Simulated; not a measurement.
**Si: the effect of functional**

Crystal: Si.

```
Si
1.0
    -3.36921    3.36921    1.94768
     3.36921   -3.36921    1.94768
     3.36921    3.36921   -1.94768
Si
4
Direct
  0.82120 0.17880 0.00000
  0.17880 0.82120 0.00000
  0.82120 0.82120 0.64240
  0.17880 0.17880 0.35760
```

This isn't the form of Si at room conditions, which is diamond.

The cell isn't the ideal one: volume scaled by 1.04.

Alike in all runs:

| Property | Result |
| --- | --- |
| Program | unnamed code |
| Task | single point |
| Potentials or basis | all-electron LAPW, scalar-relativistic |
| Cutoff | 191 eV (chosen from the basis error) |
| Basis error allowed | 0.002 eV/atom |
| k mesh | 8 × 8 × 8 |
| Occupations | fermi-dirac, width 0.05 eV |
| Spin | no spin polarisation |

```csv
functional,gap on the mesh (eV),pressure (GPa),largest force (eV/Å)
LDA,0.15,-4.8,0.08
PBEsol,?,?,?
r2SCAN,0.47,-3.1,0.05
```

Task: What does the run with functional PBEsol give?

Result: gap on the mesh 0.17 eV; pressure -3.4 GPa; largest force 0.07 eV/Å.

A k mesh can miss the band edges.

Wall-clock times with 4 atoms in the input: LDA single point, 8.7 s on 2 threads of Arm Neoverse V2; r2SCAN single point, 9.7 s on 2 threads of Arm Neoverse V2; PBEsol single point, 9.8 s on 2 threads of Arm Neoverse V1. This isn't a like-for-like benchmark. The hosts were shared, so the times are rough. The program was a development build.
